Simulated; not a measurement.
EuAl2Ga2:

```
Eu Ga Al
1.0
    -2.13615    2.13615    5.48061
     2.13615   -2.13615    5.48061
     2.13615    2.13615   -5.48061
Eu Ga Al
1 2 2
Direct
  0.00000 0.00000 0.00000
  0.38588 0.38588 0.00000
  0.61412 0.61412 0.00000
  0.25000 0.75000 0.50000
  0.75000 0.25000 0.50000
```

The cell is a database's computed one.

| Property | Result |
| --- | --- |
| Program | unnamed code |
| Task | single point |
| Functional | PBEsol |
| Potentials or basis | built-in PAW |
| Cutoff | 420 eV (not typed: the program's choice for these potentials) |
| k mesh | 9 × 9 × 9 |
| Occupations | fermi-dirac, width 0.05 eV |
| Spin | collinear spin, ferromagnetic start |
| Starting moments | [7.0, 0.0, 0.0, 0.0, 0.0] μB |

On this cell: pressure -1.8 GPa; largest force 0.161 eV/Å; net moment 6.97 μB per cell; site moments Eu +6.76; Ga -0.01; Al -0.01 μB; band gap on the k mesh none (metal or under the smearing width).

The same run follows on a disturbed copy (atoms moved at random, drawn with an rms of 0.05 Å):

```
Eu Ga Al
1.0
    -2.13615    2.13615    5.48061
     2.13615   -2.13615    5.48061
     2.13615    2.13615   -5.48061
Eu Ga Al
1 2 2
Direct
  0.00414 0.00128 0.99909
  0.38331 0.39033 0.99269
  0.61465 0.61855 0.00335
  0.25159 0.75138 0.49073
  0.75253 0.24298 0.49769
```

Q: What does the disturbed cell give?

A: The energy (extrapolated to zero smearing) moves by +3.5 meV/atom; pressure -1.8 GPa; largest force 0.349 eV/Å; net moment 6.98 μB per cell; site moments Eu +6.75; Ga -0.01; Al -0.01 μB; band gap on the k mesh none (metal or under the smearing width).

Forces in eV/Å, atoms in the order of the input:
```
Eu   0.035 -0.059 -0.020
Ga  -0.092  0.181 -0.121
Ga  -0.186 -0.046  0.105
Al   0.068  0.121 -0.192
Al   0.175 -0.197  0.228
```

Stress tensor (GPa, compression positive):
```
-1.40  0.00  0.12
 0.00 -2.57  0.30
 0.12  0.30 -1.49
```

Caveats: spin-orbit coupling is left out, which moves the levels of the heavy elements; without U or exact exchange the f levels are misplaced, which can close gaps and shift moments and volumes; the PAW data sets come from PBE, with cores solved anew for the run's functional, which leaves a small shift of forces and pressure.

Time and hardware: of two timed runs behind this (PBEsol single point; inputs of 5 atoms), the shorter needed 46 s of wall time and the longer 5 min, on 2 threads of Intel Xeon Platinum 8375C (Ice Lake). Launch command: `dft run input.yaml --threads 2 --pin off --max-ram 5632MiB --backend cpu --events-out ev --progress --plain --runs-dir out`. The hosts were shared, so the times are rough. The program was a development build.
